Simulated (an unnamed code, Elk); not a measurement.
AgF: Kohn–Sham core eigenvalues

```
CELL_PARAMETERS angstrom
0.00000 2.46089 2.46089
2.46089 0.00000 2.46089
2.46089 2.46089 0.00000
ATOMIC_POSITIONS crystal
Ag 0.00000 0.00000 0.00000
F 0.50000 0.50000 0.50000
```

Atoms are numbered in the order listed.

The cell is the one relaxed in the Materials Project (mp-7592), not relaxed further here; entries there can be hypothetical.

The calculation used DFT, PBE, all-electron APW+lo, Dirac cores, scalar-relativistic bands (Elk 11.2.3 with local patches).

Settings: a Γ-centred 12×12×12 k mesh, Fermi–Dirac smearing of 0.0816 eV, R·Kmax = 8 on the mean sphere radius, lmax = 10, no spin polarisation; the unnamed code's LAPW agrees with Elk's plain run of this crystal in finding no gap (where the two part, Elk's levels and gaps are left out).

Levels are Kohn–Sham eigenvalues in eV below the Fermi level. Cores are solved by the Dirac equation on point nuclei, without Breit or QED terms; the bands are scalar-relativistic. These are initial-state values: measured binding energies are usually larger (except deep s levels of the heaviest atoms), while splittings and shifts carry over better.

Ag1 (sphere radius 2.41 bohr, 45.41 e inside): 1s 25310.4, 2s 3720.8, 2p1/2 3457.3, 2p3/2 3281.9, 3s 677.45, 3p1/2 572.62, 3p3/2 541.68, 3d3/2 356.15, 3d5/2 349.92
F2 (sphere radius 1.86 bohr, 8.73 e inside): 1s 654.30

Wall times with 2 atoms in the input: unnamed code, 19 s, on one thread (processor not recorded). The unnamed code was a development build.
